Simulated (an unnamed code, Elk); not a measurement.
## What spin–orbit coupling does to the bands of Zn

```
Zn
1.0
     2.66480    0.00000    0.00000
    -1.33240    2.30778    0.00000
     0.00000    0.00000    4.94670
Zn
2
Direct
  0.33333 0.66667 0.25000
  0.66667 0.33333 0.75000
```

Atom numbers follow the list: Zn1, Zn2.

The cell is COD entry 9008522, as deposited and not checked against the literature; nothing was relaxed.

Levels of theory: DFT, PBE, all-electron APW+lo, Dirac cores, scalar-relativistic bands (Elk 11.2.3 with local patches); DFT, PBE, all-electron APW+lo, Dirac cores, scalar-relativistic bands with second-variational spin-orbit coupling (Elk 11.2.3 with local patches).

Settings: a Γ-centred 12×12×6 k mesh, Fermi–Dirac smearing of 0.0816 eV, R·Kmax = 8 on the mean sphere radius, lmax = 10, no spin polarisation; the unnamed code's LAPW agrees with Elk's plain run of this crystal in finding no gap (where the two part, Elk's levels and gaps are left out).

Levels between -6 and 4 eV, each run counted from its own valence-band top where it has a gap, else its Fermi level. Scalar levels are listed once for both spins; with the coupling every spinor state is counted. Levels near the edges of the range can cross them.

Problem. At K (0.333, 0.333, 0.000) the scalar-relativistic levels are -0.09 (×2), 0.05. What are they with spin–orbit coupling?

Solution. -0.10 (×2), -0.07 (×2), 0.05 (×2).

Wall times with 2 atoms in the input: unnamed code, 33 s on one thread (processor not recorded). Each time covers all that its run computed. Some hosts were shared, so the times are rough. The unnamed code was a development build.
